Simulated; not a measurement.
# In2Te3 (R-3m): settings compared

Aim: see how the results for In2Te3 move with the level of theory and the settings. Levels: PBE, LDA. Tasks: single point.

Program: an electronic-structure code. These are calculated values, not measurements. Logs are shortened: lines on timing, memory, paths and dates and some standing lists are left out, and cuts for length are marked.

## (1) The crystal as given

Symmetry: R-3m, No. 166, trigonal system. The conventional cell has a = 4.348 Å, b = 4.348 Å, c = 29.367 Å, α = 90.00°, β = 90.00°, γ = 120.00°. Te (site symmetry -3m) is surrounded by 6 In at 3.20 Å. Te (site symmetry 3m) is surrounded by 3 In at 2.93 Å. In (site symmetry 3m) is surrounded by 6 Te at 2.93 to 3.20 Å.

Measurements of this composition are mostly on another form, of space group No. 44.

## (2) Single point, PBE

Input file input.yaml:

```yaml
crystal:
  lattice:
    - [2.1740986131, 1.2552164195, 9.7890239315]
    - [-2.1740986131, 1.2552164195, 9.7890239315]
    - [0.0, -2.510432839, 9.7890239315]
  atoms:
    - { symbol: Te, position: [0.0, 0.0, 0.0] }
    - { symbol: Te, position: [0.785514, 0.785514, 0.785514] }
    - { symbol: Te, position: [0.214486, 0.214486, 0.214486] }
    - { symbol: In, position: [0.400708, 0.400708, 0.400708] }
    - { symbol: In, position: [0.599292, 0.599292, 0.599292] }
hamiltonian:
  xc: pbe
  pseudopotentials: { kind: paw }
kpoints:
  mp_grid: { grid: [7, 7, 7] }
scf:
  occupations: { method: gaussian, width: 0.05 }
output:
  forces: true
  stress: true
  eigenvalues: true
  write_density: true
  write_potential: true
  elf: true
  volumetric_format: npy
```

Potentials or basis: built-in PAW.

Launch:

```sh
> dft run input.yaml --threads 2 --pin off --max-ram 5632MiB --backend cpu --events-out ev --progress --plain --runs-dir out
```

Standard output:

```text
Warning: RAYON_NUM_THREADS=2 ignored (pool sized by the plan → 2); use --threads N
basis.fft_grid_basis auto: the FFT boxes are laid along the combinations [[1, -1, 0], [0, 1, 0], [0, -1, 1]] of the cell's own vectors, 4.348, 10.106 and 4.348 Å long. The dense box has 30×72×30 points. Along the cell's own vectors, as sized, it would have 72×72×72, 5.76 times as many. Of the 12 symmetry operations that the crystal satisfies within crystal.symmetry.tolerance (time reversal apart; of a slab, those that keep its plane) the dense box along the cell's own vectors carries 12, and the one as laid loses 8 of those. basis.fft_grid_basis: typed keeps the cell's own vectors: state it where this run's energies or levels are differenced outside the engine with another run's, or held beside a run that keeps those vectors. Those combinations have planes normal to reciprocal vector 3, as the cell's own vectors have. Each planar average written beside output.write_density, output.write_potential has a row for each plane of the box: 30. The volumetric files lie along those combinations, not along the cell's own vectors: a cube or XSF file states them, and fields.json those of NumPy files.
Engine: dft, x86_64-unknown-linux-gnu
Pseudopotentials: kind: paw
Pseudopotential: Te, paw, valence charge 16, recommended cutoff 420 eV (normal), Te.paw
Pseudopotential: In, paw, valence charge 13, recommended cutoff 420 eV (normal), In.paw
Functional definition: PBE
  parameter kappa = 0.804
  parameter beta = 0.06672455060314922
  exchange = pbe_x(kappa = kappa, mu = beta*pi^2/3)
  correlation = pbe_c(beta = beta)
Crystal: 5 atoms, lattice volume = 160.283 Å³
Basis set: ecut = 420 eV, 3171 PW (Γ), FFT grids on a1−a2, a2, −a2+a3, exchange–correlation on 60×144×60 points (8 copies of the dense FFT grid, shifted against one another)
Bands: 45, of which v1, the nominal top of the filled ones, is band 37 counted from 1 (36 counted from 0)
Symmetry: 12 space group operations
Space group: R-3m (ITA 166), of the structure as read, at distance tolerance 5.4e-5 Å
k-points: 44 of 343
Non-local potential: Te, projectors of the file, l = 0: 2, l = 1: 2, l = 2: 2, l = 3: 2
Non-local potential: In, projectors of the file, l = 0: 2, l = 1: 2, l = 2: 2, l = 3: 2
PAW form: soft (Blöchl's): semilocal exchange-correlation on the pseudo side does not see the compensation charge
PAW one-centre angular grid: Te, 590 points (default); XC on 64 Gauss nodes
PAW one-centre angular grid: In, 590 points (default); XC on 64 Gauss nodes
Initial density: superposition of atomic densities (neutral atoms: chi_scale 0, normalization atom), corrected by the library's trained network
Initial wavefunctions: pseudopotential atomic-orbital guess
Functional: x = pbe(κ = 0.804, μ = 0.2195149727645171), c = pbe(β = 0.06672455060314922)
SCF iter   1: F=—  HF=-32136.794986 eV  |F-HF|=—  |Δ(HF+E_count)|=         —  Δρ=1.14e-3  dr2=4.34e-3  ethr=1.77e-3  ⟨swp⟩=6.8  Hψ=7839  notcnv=0  defer=23
preconditioner: auto → LDOS  [insulator: Δε(μ)=0.054 eV  Ē_g=12.790 eV  σ=0.050 eV  W_gap=0.55  n_scr=42 (ndim 8)  ℏωp=19.5 eV  f_vac=0.022  D(μ)=1.85/eV (n_scr^D=4)  ε∞_Penn≈3.3  β→1.0]
SCF iter   2: F=—  HF=-32136.791313 eV  |F-HF|=—  |Δ(HF+E_count)|=   3.67e-3  Δρ=9.39e-4  dr2=1.38e-3  ethr=5.87e-6  ⟨swp⟩=2.0  Hψ=4168  notcnv=0  defer=90
SCF iter   3: F=—  HF=-32136.790714 eV  |F-HF|=—  |Δ(HF+E_count)|=   5.98e-4  Δρ=2.18e-4  dr2=1.33e-4  ethr=1.86e-6  ⟨swp⟩=2.0  Hψ=3283  notcnv=0  defer=90
SCF iter   4: F=—  HF=-32136.790694 eV  |F-HF|=—  |Δ(HF+E_count)|=   2.03e-5  Δρ=7.63e-5  dr2=7.48e-6  ethr=1.80e-7  ⟨swp⟩=2.0  Hψ=3283  notcnv=0  defer=90
SCF iter   5: F=—  HF=-32136.790690 eV  |F-HF|=—  |Δ(HF+E_count)|=   3.54e-6  Δρ=1.74e-5  dr2=4.31e-7  ethr=1.01e-8  ⟨swp⟩=2.2  Hψ=3478  notcnv=0  defer=90
SCF iter   6: F=-32136.790690 eV  HF=-32136.790690 eV  |F-HF|=2.74e-8  |Δ(HF+E_count)|=   8.91e-8  Δρ=3.90e-6  dr2=3.57e-8  ethr=1.35e-10  ⟨swp⟩=15.5  Hψ=16428  notcnv=0
SCF 1 converged in 6 iterations: F = -32136.790690 eV  dr2 = 3.57e-8
SCF converged after 6 iterations
Free energy (F): -32136.790690 eV
Harris-Foulkes:  -32136.790690 eV  (|F-HF|=2.74e-8)
Internal energy: -32136.788553 eV  (E = F + TS)
E sigma→0 (E₀):  -32136.789621 eV
Entropy (-TS):   -0.002138 eV (-0.428 meV/atom)
Fermi energy:    8.245675 eV
--- Per-component energies (eV) ---
  E_band       = -880.824195
  E_kinetic    = 1024.280556
  E_local      = -6270.774021  (includes V_loc(G=0)·N_el)
  E_nonlocal   = -195.586382
  E_hartree    = 3409.070661
  E_xc         = -801.395579
  E_vxc        = -508.296873  (∫ρ·V_xc dr)
  E_paw        = -22298.099920  (= ΣΔE_a)
  E_vpaw       = -1748.594434  (= ΣTr[D̂ρ^β])
  E_aug_tail   = -0.000460  (compensation charges beyond the density's cutoff)
  E_ewald      = -7004.283407
  E_smearing   = -0.002138  (= −TS)
  E_closure    = 0.000000  (closes the sum)
  Σ components = -32136.790690   (vs F -32136.790690, Δ=0.00e0)
--- Forces (eV/Å), atoms counted from 1 ---
  atom   1  Te    -0.00000000     0.00000000    -0.00000000
  atom   2  Te     0.00000000    -0.00000000    -0.04611803
  atom   3  Te     0.00000000     0.00000000     0.04611803
  atom   4  In     0.00000000     0.00000000    -0.00505602
  atom   5  In     0.00000000    -0.00000000     0.00505602
  max |Σ_I F_I| component: 4.63e-18 eV/Å
--- Stress (GPa, compression-positive) ---
       -0.217473       0.000000       0.000000
        0.000000      -0.217473       0.000000
        0.000000       0.000000      -0.302597
  P = ⅓ Tr σ = -0.2458 GPa (-2.458 kbar)
--- Band table (eV; the first three rows and the last of 44) ---
  k-point 0: bands = ["-28.1711", "-28.1711", "-28.1631", "-28.1631", "-28.1599", "-28.1076", "-28.1076", "-28.1037", "-28.1030", "-28.1030", "-28.1030", "-28.1016", "-28.1016", "-28.1007", "-28.1007", "-6.2325", "-6.2325", "-6.2253", "-6.2253", "-6.2004", "-6.1981", "-6.1729", "-6.1729", "-6.1680", "-6.1680", "-3.6163", "-2.6960", "-2.6263", "3.2234", "4.0728", "7.3973", "7.3973", "7.4861", "7.4861", "7.8682", "7.8682", "8.1757", "8.4289", "10.4474", "10.5995", "11.4539", "11.4539", "12.1563", "12.9026", "12.9026"]
  k-point 1: bands = ["-28.1710", "-28.1708", "-28.1632", "-28.1631", "-28.1598", "-28.1076", "-28.1076", "-28.1037", "-28.1034", "-28.1028", "-28.1024", "-28.1017", "-28.1015", "-28.1007", "-28.1006", "-6.2562", "-6.2421", "-6.2297", "-6.2224", "-6.1943", "-6.1927", "-6.1742", "-6.1702", "-6.1698", "-6.1651", "-3.4648", "-2.6077", "-2.4630", "3.1987", "4.0601", "6.2195", "6.5174", "6.8720", "6.9118", "7.4518", "7.8235", "8.4060", "9.5119", "9.7170", "11.4070", "11.9997", "12.0687", "12.2741", "12.8817", "13.4836"]
  k-point 2: bands = ["-28.1710", "-28.1703", "-28.1634", "-28.1632", "-28.1595", "-28.1075", "-28.1073", "-28.1044", "-28.1029", "-28.1025", "-28.1020", "-28.1018", "-28.1011", "-28.1006", "-28.1003", "-6.3051", "-6.2772", "-6.2266", "-6.2176", "-6.1906", "-6.1839", "-6.1755", "-6.1682", "-6.1599", "-6.1565", "-3.0498", "-2.3288", "-2.1482", "2.8793", "3.7409", "4.9554", "5.6564", "6.1414", "6.3678", "6.7794", "7.9155", "8.0687", "8.4248", "10.1708", "11.3274", "12.2866", "12.3768", "12.8308", "13.1775", "13.6613"]
  k-point 43: bands = ["-28.1710", "-28.1708", "-28.1632", "-28.1631", "-28.1598", "-28.1076", "-28.1076", "-28.1037", "-28.1035", "-28.1028", "-28.1024", "-28.1017", "-28.1015", "-28.1007", "-28.1006", "-6.2554", "-6.2431", "-6.2296", "-6.2226", "-6.1940", "-6.1930", "-6.1743", "-6.1701", "-6.1698", "-6.1651", "-3.2404", "-3.1551", "-2.0917", "2.7444", "4.6614", "6.1005", "6.6057", "6.9833", "7.1916", "7.2112", "7.6146", "8.0026", "9.4639", "10.1915", "11.1909", "11.8461", "11.9449", "12.6105", "13.1004", "13.3365"]
```

rho_z.tsv:

```text
# z_ang	rho[e/angstrom^3]
# format = dft-planar-average/11
# lattice	2.174098613	1.255216420	9.789023931
# lattice	-2.174098613	1.255216420	9.789023931
# lattice	0.000000000	-2.510432839	9.789023931
# sites	5
# site	52	0.000000000	0.000000000	0.000000000
# site	52	0.000000000	0.000000000	23.068246034
# site	52	0.000000000	0.000000000	6.298825761
# site	49	0.000000000	0.000000000	11.767620605
# site	49	0.000000000	0.000000000	17.599451190
0.000000	4.908800e-1
0.336860	4.815912e-1
0.673720	4.622583e-1
1.010580	4.496676e-1
1.347440	4.538526e-1
1.684301	4.722556e-1
[... 22 lines left out ...]
9.432083	4.622583e-1
9.768943	4.815912e-1
```

v_z.tsv:

```text
# z_ang	v_es[eV]	v_tot[eV]
# format = dft-planar-average/11
# xc	pbe
# density_cutoff_ev	1680
# datasets	Te=:simpson_from_first_knot:soft	In=:simpson_from_first_knot:soft
# lattice	2.174098613	1.255216420	9.789023931
# lattice	-2.174098613	1.255216420	9.789023931
# lattice	0.000000000	-2.510432839	9.789023931
# sites	5
# site	52	0.000000000	0.000000000	0.000000000
# site	52	0.000000000	0.000000000	23.068246034
# site	52	0.000000000	0.000000000	6.298825761
# site	49	0.000000000	0.000000000	11.767620605
# site	49	0.000000000	0.000000000	17.599451190
0.000000	8.130136e0	-1.131216e0
0.336860	8.127229e0	-1.135348e0
0.673720	8.100567e0	-1.160309e0
1.010580	8.047057e0	-1.200167e0
1.347440	8.013060e0	-1.204355e0
1.684301	7.977965e0	-1.207485e0
[... 22 lines left out ...]
9.432083	8.100567e0	-1.160309e0
9.768943	8.127229e0	-1.135348e0
```

Wall time 9.6 s (2 threads of AMD EPYC 7R32 (Zen 2), shared host); peak memory 0.64 GiB.

What came out:

| Item | Value |
| --- | --- |
| Free energy | -32136.7907 eV |
| Pressure | -0.2 GPa |
| Largest force | 0.046 eV/Å |
| Band gap on the k mesh | none (metal or under the smearing width) |

Forces on the atoms (eV/Å):
```
Te   0.000  0.000  0.000
Te   0.000  0.000 -0.046
Te   0.000  0.000  0.046
In   0.000  0.000 -0.005
In   0.000  0.000  0.005
```

Levels at points of the mesh, in eV from the Fermi level:
| k point | band 35 | band 36 | band 37 | band 38 | band 39 | band 40 |
| --- | --- | --- | --- | --- | --- | --- |
| (0.00, 0.00, 0.00) | -0.38 | -0.38 | -0.07 | 0.18 | 2.20 | 2.35 |

Spin-orbit coupling is left out, which matters for the levels of Te.

## (3) Single point, LDA

input.yaml: that of step 2 with these lines changed.

```diff
@@ -12,3 +12,3 @@
 hamiltonian:
-  xc: pbe
+  xc: lda
   pseudopotentials: { kind: paw }
@@ -17,3 +17,3 @@
 scf:
-  occupations: { method: gaussian, width: 0.05 }
+  occupations: { method: gaussian, width: 0.02 }
 output:
```

Potentials or basis: built-in PAW.

Launch:

```sh
> dft run input.yaml --threads 2 --pin off --max-ram 5632MiB --backend cpu --events-out ev --progress --plain --runs-dir out
```

Wall time 10 s (2 threads of AMD EPYC 7R32 (Zen 2), shared host); peak memory 0.61 GiB.

The run converged. Its results:

```yaml
Free_energy: -31396.9408 eV
Pressure: -4.0 GPa
Largest_force: 0.214 eV/Å
Band_gap_on_the_k_mesh: none (metal or under the smearing width)
```

Forces on the atoms (eV/Å):
```
Te   0.000  0.000  0.000
Te   0.000  0.000 -0.214
Te   0.000  0.000  0.214
In   0.000  0.000  0.048
In   0.000  0.000 -0.048
```

Stress tensor (GPa, compression positive):
```
-3.96  0.00  0.00
 0.00 -3.96  0.00
 0.00  0.00 -4.15
```

Levels at points of the mesh, in eV from the Fermi level:
```csv
k point,band 34,band 35,band 36,band 37,band 38,band 39,band 40,band 41
"(0.00, 0.00, 0.00)",-0.72,-0.34,-0.34,-0.08,0.04,2.12,2.27,3.18
```

Caveat: the PAW data sets come from PBE, with cores solved anew for the run's functional, which leaves a small shift of forces and pressure. The run has no spin-orbit coupling, so splittings on Te are missing.
